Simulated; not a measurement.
**Straining ZnAg**

Level of theory: DFT PBE, scalar-relativistic, plane waves, PAW. Settings: 420 eV cutoff, 14×14×14 k-mesh, Gaussian smearing of 0.10 eV, no spin polarisation.

Starting point, cell and atoms relaxed:

```
Zn Ag
1.0
     3.18215    0.00000    0.00000
     0.00000    3.18215    0.00000
     0.00000    0.00000    3.18215
Zn Ag
1 1
Direct
  0.50000 0.50000 0.50000
  0.00000 0.00000 0.00000
```

Deformation: uniaxial strain along a, with the lengths of b and c and the atoms relaxed and the angles held, all within the symmetry that the strain leaves. Energies are extrapolated to zero smearing.

Give the structure at -6.0 %.

```
Zn Ag
1.0
     2.99122    0.00000    0.00000
     0.00000    3.27732    0.00000
     0.00000    0.00000    3.27732
Zn Ag
1 1
Direct
  0.50000 0.50000 0.50000
  0.00000 0.00000 0.00000
```
Space group P4/mmm (123), 6.1 meV/atom over the relaxed crystal.

Wall time of the runs with 2 atoms in the input, where recorded: PBE single point, 3.8 s; PBE cell relaxation (6 runs), 27 to 38 s each. They ran on one thread (processor not recorded). This isn't a like-for-like benchmark. The program was a development build.
